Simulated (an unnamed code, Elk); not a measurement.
# ZrOs (Pm-3m): two all-electron programs compared

```yaml
crystal:
  lattice:
    - [3.26300, 0.00000, 0.00000]
    - [0.00000, 3.26300, 0.00000]
    - [0.00000, 0.00000, 3.26300]
  atoms:
    - { symbol: Zr, position: [0.50000, 0.50000, 0.50000] }
    - { symbol: Os, position: [0.00000, 0.00000, 0.00000] }
```

Cell and positions are as listed in the database, not relaxed. Both programs use LDA, scalar-relativistic bands, a 8×8×8 mesh for the density and a 16×16×16 mesh for the levels. Elk 11.2.3 with local patches: APW+lo, RKmax 7.5, extra and conduction local orbitals on the fine mesh. The unnamed code: LAPW with a basis error target of 1 meV/atom.

Q: How do the interband spectra along x compare, as means of ε₂ over windows of 3 eV (independent particles; Gaussian lines of σ = 0.15 eV in the unnamed code, Lorentzian lines of half width 0.14 eV in Elk)?

A: 

```csv
window (eV),Elk,unnamed code,unnamed code/Elk
3 to 6,17.02,17.51,1.03
6 to 9,5.68,5.58,0.98
9 to 12,1.94,1.83,0.94
12 to 15,1.83,1.80,0.99
15 to 18,2.15,2.22,1.03
18 to 21,0.87,0.83,0.94
21 to 24,0.66,0.64,0.98
```

Lorentzian tails move some weight between windows, most of all next to a gap or a strong peak.

Known limits: no spin-orbit coupling on heavy atoms; these sums move with the mesh, by several per cent and more for small sheets; Fermi surface not resolved by the mesh.

Wall-clock times with 2 atoms in the input: LDA band structure in the unnamed code, 3.3 min, on one thread of Arm Neoverse V2. Time covers all that its run computed. The hosts were shared, so the times are rough. The unnamed code was a development build.
